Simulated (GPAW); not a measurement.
# AlN (P6_3mc) in GPAW: further runs

Aim: see how the results for AlN move with the level of theory and the settings. Levels: r2SCAN, LDA. Tasks: equation of state, band structure.

Program: GPAW 26.7.0. These are calculated values, not measurements. Logs are shortened: lines on timing, memory, paths and dates and some standing lists are left out, and cuts for length are marked. The log counts tension as positive stress, the text compression.

**What was measured.**

“Self-assembly of well-separated AlN nanowires directly on sputtered metallic TiN films”, 2019, arxiv:1910.07391 quotes, for a bulk crystal of AlN at 10 K: band gap 6.034 eV (an exciton energy, a little under the gap).

The runs below are set against these values where they give the same quantity.

### Step 1. The crystal as given

The structure is hexagonal, space group P6_3mc (No. 186). The conventional cell has a = 3.113 Å, b = 3.113 Å, c = 4.981 Å, α = 90.00°, β = 90.00°, γ = 120.00°. Al (site symmetry 3m) has 4 N at 1.89 Å as nearest neighbours. N (site symmetry 3m) is surrounded by 4 Al at 1.89 Å.

### Step 2. Equation of state, r2SCAN

run.py reads:

```python
from ase import Atoms
from ase.eos import EquationOfState
from ase.io import Trajectory
from ase.units import GPa
from ase.parallel import parprint
from gpaw import GPAW, PW

atoms = Atoms(['Al', 'Al', 'N', 'N'],
              cell=[[3.113, 0.0, 0.0],
                    [-1.5565, 2.695937082, 0.0],
                    [0.0, 0.0, 4.981]],
              scaled_positions=[[0.6666666667, 0.3333333333, 0.5],
                                [0.3333333333, 0.6666666667, 0.0],
                                [0.6666666667, 0.3333333333, 0.88],
                                [0.3333333333, 0.6666666667, 0.38]],
              pbc=True)

traj = Trajectory('eos.traj', 'w')
volumes, energies = [], []
for x in [0.94, 0.96, 0.98, 1.0, 1.02, 1.04, 1.06]:
    a = atoms.copy()
    a.set_cell(atoms.cell * x**(1 / 3), scale_atoms=True)
    calc = GPAW(mode=PW(800),
                xc='MGGA_X_R2SCAN+MGGA_C_R2SCAN',
                kpts={'size': (8, 8, 5), 'gamma': True},
                occupations={'name': 'fermi-dirac', 'width': 0.05},
                nbands=18,
                convergence={'density': 1e-05, 'energy': 1e-05},
                maxiter=150,
                txt=f'eos-{x:.2f}.txt')
    a.calc = calc
    energies.append(a.get_potential_energy(force_consistent=True))
    volumes.append(a.get_volume())
    p = -a.get_stress()[:3].mean() / GPa
    calc.write(f'eos-{x:.2f}.gpw')
    traj.write(a)
    parprint(f'{x:.2f} {volumes[-1]:10.4f} A^3 {energies[-1]:14.6f} eV {p:9.3f} GPa', flush=True)

v0, e0, B = EquationOfState(volumes, energies, eos='birchmurnaghan').fit()
parprint(f'V0 = {v0:.4f} A^3, E0 = {e0:.6f} eV, B0 = {B / GPa:.2f} GPa')
```

Potentials or basis: GPAW PAW data sets (gpaw-data 1.2.1), pw.

On the command line:

```console
$ OMP_NUM_THREADS=1 mpirun -n 4 gpaw python run.py
```

The program printed:

```text
__  _  _
 | _ |_)|_||  |
 |__||  | ||/\| - 26.7.0

Input parameters:
  mode=PW(ecut=800.0),
  convergence={'density': 1e-05, 'energy': 1e-05},
  kpts=MonkhorstPack(size=(8, 8, 5), gamma=True),
  maxiter=150,
  nbands=18,
  occupations=Occupations(name='fermi-dirac', width=0.05),
  xc=XC(name='MGGA_X_R2SCAN+MGGA_C_R2SCAN')

Diagonalizing LCAO Hamiltonian
Converting LCAO to pw mode

           N

           Al
        N

        Al

Atoms  # Å, Bohr magnetons
|   | symbol |         x |        y |        z |    initial magnetic moments |
|---|--------|-----------|----------|----------|-----------------------------|
| 0 |     Al |  1.524726 | 0.880301 | 2.439659 | ( 0.0000,  0.0000,  0.0000) |
| 1 |     Al | -0.000000 | 1.760602 | 0.000000 | ( 0.0000,  0.0000,  0.0000) |
| 2 |      N |  1.524726 | 0.880301 | 4.293800 | ( 0.0000,  0.0000,  0.0000) |
| 3 |      N | -0.000000 | 1.760602 | 1.854141 | ( 0.0000,  0.0000,  0.0000) |

Unit cell  # Å
| periodic |         x |        y |        z |  lengths |     angles |
|----------|-----------|----------|----------|----------|------------|
|      yes |  3.049452 | 0.000000 | 0.000000 | 3.049452 |  90.000000 |
|      yes | -1.524726 | 2.640903 | 0.000000 | 3.049452 |  90.000000 |
|      yes |  0.000000 | 0.000000 | 4.879318 | 4.879318 | 120.000000 |

Number of symmetries: 6
Symmetry operations  # r_c * U_cc + t_c -> r_c
|   | kind |            matrix            |
|---|------|------------------------------|
| 0 |  σ   |  1, 1, 0,  0,-1, 0,  0, 0, 1 |
| 1 |  E   |  1, 0, 0,  0, 1, 0,  0, 0, 1 |
| 2 |  C3  |  0, 1, 0, -1,-1, 0,  0, 0, 1 |
| 3 |  σ   |  0,-1, 0, -1, 0, 0,  0, 0, 1 |
| 4 |  σ   | -1, 0, 0,  1, 1, 0,  0, 0, 1 |
| 5 |  C3  | -1,-1, 0,  1, 0, 0,  0, 0, 1 |

BZ-sampling:
  Number of BZ points: 320
  Number of IBZ points: 40

  Monkhorst-Pack size: [8, 8, 5]
  Monkhorst-Pack shift: [0.0625, 0.0625, 0.0]

K-points  # in reciprocal-cell coordinates
|     |                                coordinates |     weight |
|-----|--------------------------------------------|------------|
|   0 | (  0.00000000,   0.00000000,   0.00000000) | 0.00312500 |
|   1 | (  0.00000000,   0.00000000,   0.20000000) | 0.00625000 |
|   2 | (  0.00000000,   0.00000000,   0.40000000) | 0.00625000 |
|   3 | (  0.12500000,   0.00000000,  -0.40000000) | 0.01875000 |
|   4 | (  0.12500000,   0.00000000,  -0.20000000) | 0.01875000 |
|   5 | (  0.12500000,   0.00000000,   0.00000000) | 0.01875000 |
|   6 | (  0.12500000,   0.00000000,   0.20000000) | 0.01875000 |
|   7 | (  0.12500000,   0.00000000,   0.40000000) | 0.01875000 |
|   8 | (  0.25000000,  -0.12500000,   0.00000000) | 0.01875000 |
|   9 | (  0.25000000,  -0.12500000,   0.20000000) | 0.03750000 |
| ... |                                            |            |
|  39 | (  0.50000000,   0.50000000,   0.40000000) | 0.01875000 |

Plane wave coefficients: 2038
Cutoff: 800.0 eV

Spin-components: 1 (collinear spins)
Bands:           18
Projectors:      20
Spin-degeneracy: 2
Datatype:        complex128

Parallelization:
  kpt:    4
  domain: 1
  band:   1

Density:
  Valence electrons: 16.0
  Components: 1
  Grid points: [20 20 32]
  Charge: 0.0  # |e|

Potential:
  Grid points: [20 20 32]

species:
  Al:
    name:    Aluminium
    Z:       13.0
    valence: 3
    core:    10
    charge:  0.0  # [|e|]
    compensation charges:
      type: gauss
      rc: 0.34  # [Å]
      lmax: 2
    cutoffs:
      filter: 1.91  # [Å]
      core: 2.36  # [Å]
    projectors
    | kind |    occ | energy [eV] | rcut [Å] |
    |------|--------|-------------|----------|
    |   3s |  2.000 |      -7.753 |    1.085 |
    |   3p |  1.000 |      -2.712 |    1.085 |
    |    s |        |      19.459 |    1.085 |
    |    p |        |      24.499 |    1.085 |
    |    d |        |       0.000 |    1.085 |

    Using partial waves for Al as LCAO basis

  N:
    name:    Nitrogen
    Z:       7.0
    valence: 5
    core:    2
    charge:  0.0  # [|e|]
    compensation charges:
      type: gauss
      rc: 0.18  # [Å]
      lmax: 2
    cutoffs:
      filter: 1.11  # [Å]
      core: 0.96  # [Å]
    projectors
    | kind |    occ | energy [eV] | rcut [Å] |
    |------|--------|-------------|----------|
    |   2s |  2.000 |     -18.583 |    0.603 |
    |   2p |  3.000 |      -7.089 |    0.529 |
    |    s |        |       8.629 |    0.603 |
    |    p |        |      20.123 |    0.529 |
    |    d |        |       0.000 |    0.577 |

    Using partial waves for N as LCAO basis

Reference energy: -16170.289538  # eV

eigensolver:
  PPCG
  Converge bands: occupied
  niter=2

density mixing:
  MSR1-Mixer
  Pratt-step length: 0.05
  Maximum mixing coefficient: 0.75
  Old densities: 10
  SVD Regularization: 0.005
  Good broyden scale: 1.0
  Trust region scale: 1.0
  Backstep threshold: 4.0
  History deletion threshold: 6.0
  Fourier metric: weight=20.0, sigma=0.015

occupation numbers:
  Fermi-Dirac:
    width: 0.0500  # eV

poisson solver:
  ecut: 6400.0  # eV

xc functional:
  name: MGGA_X_R2SCAN+MGGA_C_R2SCAN with 2 nearest neighbor stencil

convergence criteria:
- Maximum integral of absolute [dens]ity change: 1e-05 electrons / valence electron
- Maximum [total energy] change in last 3 cyles: 1e-05 eV / valence electron
- Maximum integral of absolute [eigenst]ate change: 4e-08 eV^2 / valence electron
maximum number of iterations: 150

SCF iterations
|iter     | |      energy | eigst |  dens |
|---------|-|-------------|-------|-------|
|iter:   1| |  -46.236300 | -0.21 |       |
|iter:   2| |  -40.618615 | -1.37 | -0.56 |
|iter:   3| |  -37.858398 | -0.59 | -0.60 |
|iter:   4| |  -38.045279 | -2.66 | -1.23 |
|iter:   5| |  -38.063864 | -2.80 | -1.52 |
|iter:   6| |  -38.063668 | -4.62 | -2.61 |
|iter:   7| |  -38.063698 | -5.94 | -3.16 |
|iter:   8| |  -38.063698c| -7.67c| -4.05 |
|iter:   9| |  -38.063698c| -7.80c| -4.84 |
|iter:  10| |  -38.063698c| -8.76c| -5.33c|

Converged in 10 steps
Energy contributions relative to reference atoms: (reference = -16170.289538)

Energy contributions:
  Kinetic:          40.892954
  Coulomb:         -33.092071
  Zero:              0.081991
  External:          0.000000
  Xc:              -45.946572
  Entropy:          -0.000000
  Spinorbit:         0.000000
  ----------------------------
  Free energy:     -38.063698
  Extrapolated:    -38.063698

dipole moment: (-0.000001, -0.000001, -6.637152)  # |e|*Ang

Fermi level: 7.436
Eigenvalues  # (at kpt = [0.000, 0.000, 0.000])
| band index |      eig [eV] | occ [0-2] |
|------------|---------------|-----------|
|          0 |        -9.844 |     2.000 |
|          1 |        -7.532 |     2.000 |
|          2 |         0.159 |     2.000 |
|          3 |         5.585 |     2.000 |
|          4 |         5.585 |     2.000 |
|          5 |         6.272 |     2.000 |
[... 8 lines left out ...]
|         14 |        21.286 |     0.000 |
|         15 |        21.289 |     0.000 |
|        ... |               |           |
|         17 |        22.985 |     0.000 |

Gap: 5.538 eV
Transition (v -> c):
  (s=0, k=0, n=7, [0.00, 0.00, 0.00]) -> (s=0, k=0, n=8, [0.00, 0.00, 0.00])
No difference between direct/indirect transitions

Stress tensor  # eV/Ang^3
|         x |         y |         z |
|-----------|-----------|-----------|
| -0.087441 |  0.000000 |  0.000000 |
|  0.000000 | -0.087441 |  0.000000 |
|  0.000000 |  0.000000 | -0.095445 |

# Writing to eos-0.94.gpw (mode='')
```

stdout:

```text
0.94    39.2946 A^3     -38.063698 eV    14.437 GPa
0.96    40.1307 A^3     -38.128451 eV     9.027 GPa
0.98    40.9667 A^3     -38.165797 eV     4.121 GPa
1.00    41.8028 A^3     -38.178837 eV    -0.321 GPa
1.02    42.6389 A^3     -38.169651 eV    -4.349 GPa
1.04    43.4749 A^3     -38.140110 eV    -8.005 GPa
1.06    44.3110 A^3     -38.092823 eV   -11.310 GPa
V0 = 41.8578 A^3, E0 = -38.178859 eV, B0 = 211.27 GPa
```

eos-0.96.txt:

```text
SCF iterations
|iter     | |      energy | eigst |  dens |
|---------|-|-------------|-------|-------|
|iter:   1| |  -46.262873 | -0.21 |       |
|iter:   2| |  -40.621768 | -1.38 | -0.56 |
|iter:   3| |  -37.924697 | -0.59 | -0.60 |
|iter:   4| |  -38.109728 | -2.66 | -1.22 |
|iter:   5| |  -38.128597 | -2.81 | -1.52 |
[... 43 lines left out ...]
|        ... |               |           |
|         17 |        22.586 |     0.000 |

Gap: 5.333 eV
Transition (v -> c):
  (s=0, k=0, n=7, [0.00, 0.00, 0.00]) -> (s=0, k=0, n=8, [0.00, 0.00, 0.00])
No difference between direct/indirect transitions

Stress tensor  # eV/Ang^3
|         x |         y |         z |
|-----------|-----------|-----------|
| -0.053275 |  0.000000 | -0.000000 |
|  0.000000 | -0.053275 |  0.000000 |
| -0.000000 |  0.000000 | -0.062472 |

# Writing to eos-0.96.gpw (mode='')
```

Wall time 2.2 min (4 MPI ranks of Arm Neoverse V2, shared host); peak memory 0.41 GiB.

What came out:

- Equilibrium volume: 10.46 Å³/atom (rough: see the caveat)
- Bulk modulus at fixed shape and positions: 211 GPa (rough)

Energy against volume, from the lowest point:
```
volume (Å³/atom)  energy (meV/atom)
           9.824              28.78
          10.033              12.60
          10.242               3.26
          10.451               0.00
          10.660               2.30
          10.869               9.68
          11.078              21.50
```

Caveat: the cell was scaled at fixed shape and fractional positions, which overstates the stiffness of a crystal with free parameters, most of all of layers and chains; the PAW data sets were made with another functional, which shifts forces and pressure a little.

### Step 3. Equation of state, LDA

Changes to run.py since step 2:

```diff
@@ -4,3 +4,2 @@
 from ase.units import GPa
-from ase.parallel import parprint
 from gpaw import GPAW, PW
@@ -23,3 +22,3 @@
     calc = GPAW(mode=PW(800),
-                xc='MGGA_X_R2SCAN+MGGA_C_R2SCAN',
+                xc='LDA',
                 kpts={'size': (8, 8, 5), 'gamma': True},
@@ -36,5 +35,5 @@
     traj.write(a)
-    parprint(f'{x:.2f} {volumes[-1]:10.4f} A^3 {energies[-1]:14.6f} eV {p:9.3f} GPa', flush=True)
+    print(f'{x:.2f} {volumes[-1]:10.4f} A^3 {energies[-1]:14.6f} eV {p:9.3f} GPa', flush=True)
 
 v0, e0, B = EquationOfState(volumes, energies, eos='birchmurnaghan').fit()
-parprint(f'V0 = {v0:.4f} A^3, E0 = {e0:.6f} eV, B0 = {B / GPa:.2f} GPa')
+print(f'V0 = {v0:.4f} A^3, E0 = {e0:.6f} eV, B0 = {B / GPa:.2f} GPa')
```

Potentials or basis: the program's PAW data sets (release 1.2.1) made for this functional, pw.

On the command line:

```console
$ OMP_NUM_THREADS=1 python run.py
```

The program printed:

```text
__  _  _
 | _ |_)|_||  |
 |__||  | ||/\| - 26.7.0

Input parameters:
  mode=PW(ecut=800.0),
  convergence={'density': 1e-05, 'energy': 1e-05},
  kpts=MonkhorstPack(size=(8, 8, 5), gamma=True),
  maxiter=150,
  nbands=18,
  occupations=Occupations(name='fermi-dirac', width=0.05),
  xc=XC(name='LDA')

Diagonalizing LCAO Hamiltonian
Converting LCAO to pw mode

           N

           Al
        N

        Al

Atoms  # Å, Bohr magnetons
|   | symbol |         x |        y |        z |    initial magnetic moments |
|---|--------|-----------|----------|----------|-----------------------------|
| 0 |     Al |  1.524726 | 0.880301 | 2.439659 | ( 0.0000,  0.0000,  0.0000) |
| 1 |     Al | -0.000000 | 1.760602 | 0.000000 | ( 0.0000,  0.0000,  0.0000) |
| 2 |      N |  1.524726 | 0.880301 | 4.293800 | ( 0.0000,  0.0000,  0.0000) |
| 3 |      N | -0.000000 | 1.760602 | 1.854141 | ( 0.0000,  0.0000,  0.0000) |

Unit cell  # Å
| periodic |         x |        y |        z |  lengths |     angles |
|----------|-----------|----------|----------|----------|------------|
|      yes |  3.049452 | 0.000000 | 0.000000 | 3.049452 |  90.000000 |
|      yes | -1.524726 | 2.640903 | 0.000000 | 3.049452 |  90.000000 |
|      yes |  0.000000 | 0.000000 | 4.879318 | 4.879318 | 120.000000 |

Number of symmetries: 6
Symmetry operations  # r_c * U_cc + t_c -> r_c
|   | kind |            matrix            |
|---|------|------------------------------|
| 0 |  σ   |  1, 1, 0,  0,-1, 0,  0, 0, 1 |
| 1 |  E   |  1, 0, 0,  0, 1, 0,  0, 0, 1 |
| 2 |  C3  |  0, 1, 0, -1,-1, 0,  0, 0, 1 |
| 3 |  σ   |  0,-1, 0, -1, 0, 0,  0, 0, 1 |
| 4 |  σ   | -1, 0, 0,  1, 1, 0,  0, 0, 1 |
[... 125 lines left out ...]

convergence criteria:
- Maximum integral of absolute [dens]ity change: 1e-05 electrons / valence electron
- Maximum [total energy] change in last 3 cyles: 1e-05 eV / valence electron
- Maximum integral of absolute [eigenst]ate change: 4e-08 eV^2 / valence electron
maximum number of iterations: 150

SCF iterations
|iter     | |      energy | eigst |  dens |
|---------|-|-------------|-------|-------|
|iter:   1| |  -37.308045 | -0.23 |       |
|iter:   2| |  -36.199124 | -2.03 | -0.55 |
|iter:   3| |  -32.829825 | -0.76 | -0.60 |
|iter:   4| |  -32.808968 | -2.86 | -1.26 |
|iter:   5| |  -32.806545 | -3.49 | -1.58 |
|iter:   6| |  -32.806599 | -5.94 | -2.74 |
|iter:   7| |  -32.806609c| -6.57 | -3.16 |
|iter:   8| |  -32.806609c| -7.92c| -4.30 |
|iter:   9| |  -32.806609c| -7.58c| -4.62 |
|iter:  10| |  -32.806609c| -8.58c| -5.12c|

Converged in 10 steps
Energy contributions relative to reference atoms: (reference = -16098.591502)

Energy contributions:
  Kinetic:          48.107697
  Coulomb:         -40.740847
  Zero:              0.150908
  External:          0.000000
  Xc:              -40.324367
  Entropy:          -0.000000
  Spinorbit:         0.000000
  ----------------------------
  Free energy:     -32.806609
  Extrapolated:    -32.806609

dipole moment: (-0.000000, -0.000001, -6.631816)  # |e|*Ang

Fermi level: 7.365
Eigenvalues  # (at kpt = [0.000, 0.000, 0.000])
| band index |      eig [eV] | occ [0-2] |
|------------|---------------|-----------|
|          0 |        -8.940 |     2.000 |
|          1 |        -6.515 |     2.000 |
|          2 |         0.137 |     2.000 |
|          3 |         5.587 |     2.000 |
|          4 |         5.587 |     2.000 |
|          5 |         6.259 |     2.000 |
[... 8 lines left out ...]
|         14 |        20.024 |     0.000 |
|         15 |        20.031 |     0.000 |
|        ... |               |           |
|         17 |        21.584 |     0.000 |

Gap: 4.841 eV
Transition (v -> c):
  (s=0, k=0, n=7, [0.00, 0.00, 0.00]) -> (s=0, k=0, n=8, [0.00, 0.00, 0.00])
No difference between direct/indirect transitions

Stress tensor  # eV/Ang^3
|         x |         y |         z |
|-----------|-----------|-----------|
| -0.059945 |  0.000000 |  0.000000 |
|  0.000000 | -0.059945 |  0.000000 |
|  0.000000 |  0.000000 | -0.068140 |

# Writing to eos-0.94.gpw (mode='')
```

stdout:

```text
0.94    39.2946 A^3     -32.806609 eV    10.042 GPa
0.96    40.1307 A^3     -32.849419 eV     4.908 GPa
0.98    40.9667 A^3     -32.866464 eV     0.265 GPa
1.00    41.8028 A^3     -32.860557 eV    -3.928 GPa
1.02    42.6389 A^3     -32.833646 eV    -7.722 GPa
1.04    43.4749 A^3     -32.787524 eV   -11.157 GPa
1.06    44.3110 A^3     -32.724809 eV   -14.251 GPa
V0 = 41.1548 A^3, E0 = -32.867120 eV, B0 = 213.43 GPa
```

eos-0.98.txt:

```text
SCF iterations
|iter     | |      energy | eigst |  dens |
|---------|-|-------------|-------|-------|
|iter:   1| |  -37.196781 | -0.24 |       |
|iter:   2| |  -36.111871 | -2.02 | -0.55 |
|iter:   3| |  -32.890102 | -0.77 | -0.60 |
|iter:   4| |  -32.869310 | -2.91 | -1.25 |
|iter:   5| |  -32.866406 | -3.52 | -1.56 |
|iter:   6| |  -32.866455 | -5.93 | -2.74 |
[... 44 lines left out ...]

Gap: 4.459 eV
Transition (v -> c):
  (s=0, k=0, n=7, [0.00, 0.00, 0.00]) -> (s=0, k=0, n=8, [0.00, 0.00, 0.00])
No difference between direct/indirect transitions

Stress tensor  # eV/Ang^3
|        x |        y |         z |
|----------|----------|-----------|
| 0.001657 | 0.000000 |  0.000000 |
| 0.000000 | 0.001657 |  0.000000 |
| 0.000000 | 0.000000 | -0.008286 |

# Writing to eos-0.98.gpw (mode='')
```

It took 3.5 min on 1 thread of Arm Neoverse V1, shared host; peak memory 0.3 GiB.

What came out:

```
Equilibrium volume                        : 10.29 Å³/atom
Bulk modulus at fixed shape and positions : 213 GPa
Pressure derivative of the bulk modulus   : 4.0
```

Energy against volume, from the lowest point:
```tsv
volume (Å³/atom)	energy (meV/atom)
9.824	14.96
10.033	4.26
10.242	0.00
10.451	1.48
10.660	8.20
10.869	19.74
11.078	35.41
```

Caveat: the cell was scaled at fixed shape and fractional positions, which overstates the stiffness of a crystal with free parameters, most of all of layers and chains.

[end of part 1 of 2]
